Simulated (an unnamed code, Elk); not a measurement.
# unnamed-code LAPW against Elk on Hg

```xyz
1
Lattice="1.7300 0.9988 2.2340 -1.7300 0.9988 2.2340 0.0000 -1.9976 2.2340" Properties=species:S:1:pos:R:3 pbc="T T T"
Hg    0.0000    0.0000    0.0000
```

The cell comes from COD entry 1541226, which wasn't checked; take it as a given geometry.

No spin–orbit coupling, which matters for the heavy atoms here.

Levels of theory: DFT, PBE, all-electron LAPW, scalar-relativistic (unnamed code); DFT, PBE, all-electron APW+lo, Dirac cores, scalar-relativistic bands (Elk 11.2.3 with local patches).

For LAPW: a Γ-centred 12×12×12 k mesh, Fermi–Dirac smearing of 0.03 eV, basis error target 0.5 meV/atom, no spin polarisation. Elk uses a Γ-centred 10×10×10 k mesh, Fermi–Dirac smearing of 0.0544 eV, R·Kmax = 8 on the mean sphere radius, lmax = 10.

Levels are in eV from the Fermi level of each run, named by the unnamed code's filling and matched by band index.

| quantity | unnamed code | Elk | difference |
| --- | --- | --- | --- |
| third level below zero at S0 (0.400, -0.400, 0.000) | -6.017 | -6.036 | -0.019 |
| highest filled level at S0 (0.400, -0.400, 0.000) | -0.207 | -0.255 | -0.048 |
| lowest empty level at S0 (0.400, -0.400, 0.000) | 1.053 | 1.009 | -0.044 |
| third level below zero at T (0.500, 0.500, 0.500) | -5.516 | -5.533 | -0.017 |
| highest filled level at T (0.500, 0.500, 0.500) | -0.144 | -0.190 | -0.046 |
| lowest empty level at T (0.500, 0.500, 0.500) | 1.397 | 1.353 | -0.044 |
| third level below zero at L (0.500, 0.000, 0.000) | -5.890 | -5.908 | -0.018 |
| highest filled level at L (0.500, 0.000, 0.000) | -1.979 | -2.021 | -0.042 |

Q: How closely do the listed levels (all under 8 eV) agree, and where least?

A: On average within 35 meV; the largest difference is 48 meV, for the highest filled level at S0 (0.400, -0.400, 0.000). Mesh, smearing or basis can differ between the runs, so the differences give a measure of numerical error and don't rank the programs.

Wall-clock: unnamed code, 29 s, on one thread (processor not recorded). Time covers all that its run computed. The unnamed code was a development build.
